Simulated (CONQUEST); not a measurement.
ZnSe (Stilleite):

```
Se Zn
1.0
     4.00760    0.00000    0.00000
     0.00000    4.00760    0.00000
     0.00000    0.00000    5.66760
Se Zn
2 2
Direct
  0.00000 0.50000 0.25000
  0.50000 0.00000 0.75000
  0.00000 0.00000 0.00000
  0.50000 0.50000 0.50000
```

```yaml
Program: CONQUEST 1.3
Task: single point
Functional: PBE
Potentials_or_basis: PseudoDojo NC PBE, SZP, grid cutoff 120 Ha
k_mesh: 7 × 7 × 5
Occupations: fermi-dirac, width 0.05 eV
Spin: no spin polarisation
```

On this cell: pressure 5.4 GPa; largest force zero by symmetry; band gap on the k mesh 1.67 eV.

The same run follows on a disturbed copy (atoms moved at random, drawn with an rms of 0.05 Å):

```
Se Zn
1.0
     4.00760    0.00000    0.00000
     0.00000    4.00760    0.00000
     0.00000    0.00000    5.66760
Se Zn
2 2
Direct
  0.49962 0.99841 0.75082
  0.99962 0.49841 0.25082
  0.49894 0.49972 0.49108
  0.99894 0.99972 0.99108
```

What does the disturbed cell give?

The energy moves by +5.7 meV/atom; pressure 5.4 GPa; largest force 0.399 eV/Å; band gap on the k mesh 1.60 eV.

Forces in eV/Å, atoms in the order of the input:
```
Se  -0.021  0.041 -0.388
Se  -0.021  0.041 -0.388
Zn   0.047 -0.025  0.396
Zn   0.047 -0.025  0.396
```

The forces don't sum to zero, so they hold noise of the program's grid.

Caveats: the atomic basis is small; the basis of atomic orbitals isn't converged, which shifts pressures, moduli and gaps; an odd mesh through Γ misses points on the zone boundary, where band edges often lie (some runs); the run breaks the cell's symmetry a little (some runs); the box holds several primitive cells, so bands are folded and the points are those of the box's own zone (some runs).

Run times: of two timed runs behind this (PBE single point), the shorter took 18 s of wall time and the longer 48 s, on one thread of Intel Xeon 6975P-C (Granite Rapids) or Intel Xeon Platinum 8259CL (Skylake/Cascade Lake). Launch command: `Conquest`. The hosts were shared with other jobs.
